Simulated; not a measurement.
Crystal: NaNiO2.

```
CELL_PARAMETERS angstrom
2.66500 -1.43000 0.00000
2.66500 1.43000 0.00000
-1.95766 0.00000 5.23600
ATOMIC_POSITIONS crystal
Ni 0.00000 0.00000 0.00000
Na 0.50000 0.50000 0.50000
O 0.72200 0.72200 0.20500
O 0.27800 0.27800 0.79500
```

- Program: an electronic-structure code
- Task: relaxation of cell and atoms
- Functional: BLYP
- Potentials or basis: built-in PAW
- Cutoff: 420 eV (not typed: the program's choice for these potentials)
- k mesh: 11 × 11 × 5
- Occupations: fermi-dirac, width 0.05 eV
- Spin: collinear spin, ferromagnetic start
- Starting moments: [1.0, 0.0, 0.0, 0.0] μB

At the start: volume 9.98 Å³/atom.

Where does the relaxation end?

It ends after 12 steps and the volume is 10.59 Å³/atom (+6.2 %); space group C2/m (No. 12, to 0.05 Å); moment 1.00 μB per cell.

The path:
| step | energy change (eV) | largest force (eV/Å) | volume (Å³) |
| --- | --- | --- | --- |
| 1 | 0.0000 | 0.7082 | 39.91 |
| 2 | -0.0502 | 0.3374 | 40.87 |
| 3 | -0.0638 | 0.1227 | 41.80 |
| 4 | -0.0671 | 0.2189 | 41.53 |
| 5 | -0.0697 | 0.0592 | 42.19 |
| 6 | -0.0707 | 0.0031 | 42.06 |
| 7 | -0.0859 | 0.0046 | 42.06 |
| 8 | -0.0855 | 0.0029 | 42.30 |
| 9 | -0.0853 | 0.0022 | 42.36 |
| 10 | -0.0868 | 0.0021 | 42.36 |
| 11 | -0.0868 | 0.0001 | 42.37 |
| 12 | -0.0869 | 0.0001 | 42.37 |

Final structure:
```xyz
4
Lattice="2.7931 -1.4397 -0.0215 2.7931 1.4397 -0.0215 -2.0939 0.0000 5.2847" Properties=species:S:1:pos:R:3 pbc="T T T"
Ni    0.0000    0.0000    0.0000
Na    1.7461    0.0000    2.6209
O     3.5435    0.0000    1.0098
O    -0.0514    0.0000    4.2319
```

Caveat: the plane-wave basis is chosen anew once the cell has moved, so the energies of steps on either side of that aren't comparable; the pressure holds a Pulay correction of +0.8 GPa for the finite cutoff; a cell with one magnetic atom can't hold antiferromagnetic order, which such compounds often take; the PAW data sets come from PBE, with cores solved anew for the run's functional, which leaves a small shift of forces and pressure.

Run time: the BLYP cell relaxation behind this (4 atoms in its input) took 38 s of wall time on 2 threads of AMD EPYC 9R45 (Zen 5), with a peak memory of 0.6 GiB. Launch command: `dft run input.yaml --threads 2 --pin off --max-ram 5632MiB --backend cpu --events-out ev --progress --plain --runs-dir out`. The host was shared, and the program was a development build.
